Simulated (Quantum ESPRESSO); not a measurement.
# ScCd under changes of volume

One of the cells (21.924 Å³/atom); the others are scaled copies at fixed shape and fractional positions:

```xyz
2
Lattice="3.5263 0.0000 0.0000 0.0000 3.5263 0.0000 0.0000 0.0000 3.5263" Properties=species:S:1:pos:R:3 pbc="T T T"
Cd    0.0000    0.0000    0.0000
Sc    1.7631    1.7631    1.7631
```

The cell comes from a database or a generator and needn't be the stable form of this composition.

* Program: Quantum ESPRESSO 7.5
* Functional: PBE
* Potentials or basis: SSSP 1.3 efficiency PBE
* Cutoff: 816 eV
* Density cutoff: 6531 eV
* k mesh: 8 × 8 × 8
* Occupations: fermi-dirac, width 0.05 eV
* Spin: no spin polarisation

| volume (Å³/atom) | energy over the lowest point (meV/atom) | pressure (GPa) |
| --- | --- | --- |
| 20.608 | 28.52 | 6.0 |
| 21.047 | 14.52 | 4.1 |
| 21.485 | 5.44 | 2.4 |
| 21.924 | ? | ? |
| 22.362 | 0.00 | -0.5 |
| 22.801 | 2.79 | -1.7 |
| 23.239 | 8.76 | -2.8 |

Question: What does the run at 21.924 Å³/atom give?

Answer: Energy over the lowest point 0.75 meV/atom; pressure 0.9 GPa.

Worked out: A Birch-Murnaghan fit of order 3 (a polynomial in V^(-2/3)) to the other rows has its minimum at 22.23 Å³/atom with B0 = V·E''(V) = 68 GPa and B' = 4.5. It gives 0.74 meV/atom at 21.924 Å³/atom, against the run's 0.75, and -dE/dV = 1.0 GPa, against 0.9.

Energies are extrapolated to zero smearing.

Run times: 7 timed runs behind this (PBE single point; inputs of 2 atoms) took 23 to 25 s of wall time each (median 24 s), on one thread of Arm Neoverse V2. Launch command: `OMP_NUM_THREADS=1 pw.x -in pw.in > pw.out`. The hosts were shared with other jobs, which can slow a run.
